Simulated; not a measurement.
## ThTi2O6: the effect of functional

The system is ThTi2O6.

```
Th Ti O
1.0
     4.91100   -1.91200    0.00000
     4.91100    1.91200    0.00000
    -3.39392    0.00000    6.16333
Th Ti O
1 2 6
Direct
  0.00000 0.00000 0.00000
  0.17800 0.17800 0.60550
  0.82200 0.82200 0.39450
  0.34000 0.34000 0.88300
  0.66000 0.66000 0.11700
  0.02600 0.02600 0.68600
  0.97400 0.97400 0.31400
  0.70200 0.70200 0.58900
  0.29800 0.29800 0.41100
```

Alike in all runs:

| Item | Value |
| --- | --- |
| Program | unnamed code |
| Task | band structure |
| Potentials or basis | all-electron LAPW, scalar-relativistic |
| Cutoff | 428 eV (chosen from the basis error) |
| Basis error allowed | 0.002 eV/atom |
| k mesh | 8 × 8 × 5 |
| Occupations | fermi-dirac, width 0.05 eV |
| Spin | no spin polarisation |

```csv
functional,gap on the mesh (eV),pressure (GPa),largest force (eV/Å)
LDA,3.09,-5.9,1.42
PBEsol,3.14,-1.3,1.38
r2SCAN,?,?,?
```

Q: What does the run with functional r2SCAN give?

A: gap on the mesh 3.57 eV; pressure 1.1 GPa; largest force 1.43 eV/Å.

Caveats: spin-orbit coupling is left out, which moves the levels of the heavy elements; forces of over 1 eV/Å show positions far from the minimum, so gaps and moduli don't describe the material at rest.

A k mesh can miss the band edges.

Wall-clock times with 9 atoms in the input: LDA band structure, 53 s; r2SCAN band structure, 54 s; PBEsol band structure, 54 s. They ran on 8 threads of Intel Xeon Platinum 8488C (Sapphire Rapids). The times give a sense of scale, and aren't a controlled comparison. The hosts were shared, so the times are rough. The program was a development build.
